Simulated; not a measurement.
**YIn3: further runs on the relaxed cell**

The task here is to estimate one member of a computed series from the others.

Method: DFT PBEsol, scalar-relativistic, plane waves, PAW.

1 further run of the same task is left out (set aside as unsound or not needed).

**Starting point**

Symmetry: Pm-3m, No. 221, cubic system. The conventional cell has a = 4.565 Å, b = 4.565 Å, c = 4.565 Å, α = 90.00°, β = 90.00°, γ = 90.00°. Y (site symmetry m-3m) has 12 In at 3.23 Å in its first shell of neighbours. In (site symmetry 4/mmm) is surrounded by 4 Y at 3.23 Å and 8 In at 3.23 Å.

Structure file:

```
CELL_PARAMETERS angstrom
4.56486 0.00000 0.00000
0.00000 4.56486 0.00000
0.00000 0.00000 4.56486
ATOMIC_POSITIONS crystal
Y 0.00000 0.00000 0.00000
In 0.00000 0.50000 0.50000
In 0.50000 0.00000 0.50000
In 0.50000 0.50000 0.00000
```

This cell was relaxed beforehand with the same method: volume 23.78 Å³/atom, gap on the mesh none (metal).

Set-up of the first run:

input.yaml reads:

```yaml
crystal:
  lattice:
    - [4.5648611764, 0.0, 0.0]
    - [0.0, 4.5648611764, 0.0]
    - [0.0, 0.0, 4.5648611764]
  atoms:
    - { symbol: "Y", position: [0.0, 0.0, 0.0] }
    - { symbol: In, position: [0.0, 0.5, 0.5] }
    - { symbol: In, position: [0.5, 0.0, 0.5] }
    - { symbol: In, position: [0.5, 0.5, 0.0] }
basis:
  ecutwfc: 420
kpoints:
  mp_grid: { grid: [10, 10, 10] }
  band_path:
    path:
      - [[0.0, 0.0, 0.0], [0.0, 0.5, 0.0], [0.5, 0.5, 0.0], [0.0, 0.0, 0.0], [0.5, 0.5, 0.5], [0.0, 0.5, 0.0]]
      - [[0.5, 0.5, 0.5], [0.5, 0.5, 0.0]]
    npoints: 14
hamiltonian:
  xc: pbesol
scf:
  occupations: { method: gaussian, width: 0.1 }
  n_extra_bands: 10
output:
  forces: true
  stress: true
  eigenvalues: true
  populations: true
  dos: { projected: true, de: 0.02, nscf_kmesh: { grid: [15, 15, 15] } }
  bader: true
  write_density: true
  write_potential: true
  elf: true
  volumetric_format: npy
```

Run with:

```console
$ dft run input.yaml --threads 1 --pin off --max-ram 2560MiB --backend cpu --events-out ev --progress --plain --runs-dir out
```

Among the steps run: Static run: bands, density of states and charges; The cell scaled to 0.97 of its volume; Volume × 1.03; Point at V/V0 = 0.94; Volume × 1.06.

One table of the session follows, with a row left open; its other results are not shown here.

It belongs to the step «Energy against volume». 

```
volume (Å³/atom)  energy above the lowest point (meV/atom)  pressure (GPa)
          22.354                                      18.4            4.46
          23.067                                         ?               ?
          23.781                                       0.0           -0.03
          24.494                                       4.2           -1.77
          25.207                                      15.5           -3.23
```

Estimate the missing values for volume (Å³/atom) = 23.067.

Worked estimate for «energy above the lowest point (meV/atom)». A straight line through the neighbours (22.354, 18.4) and (23.781, 0.0) gives 18.4 + (0.0 − 18.4) × (23.067 − 22.354) / (23.781 − 22.354) = 9.2; a parabola fitted to 3 rows on both sides gives 4.7.

**Answer.** energy above the lowest point (meV/atom): 4.2; pressure (GPa): 2.02. In «energy above the lowest point (meV/atom)» the line misses by +5.0 and the parabola by +0.5.

Wall-clock times with 4 atoms in the input, where recorded: PBEsol single point (5 runs), 9.5 to 75 s each on one thread of Intel Xeon Platinum 8259CL (Skylake/Cascade Lake); PBEsol cell relaxation, 38 s on one thread of Arm Neoverse V1. This isn't a like-for-like benchmark. The hosts were shared with other jobs. The program was a development build.
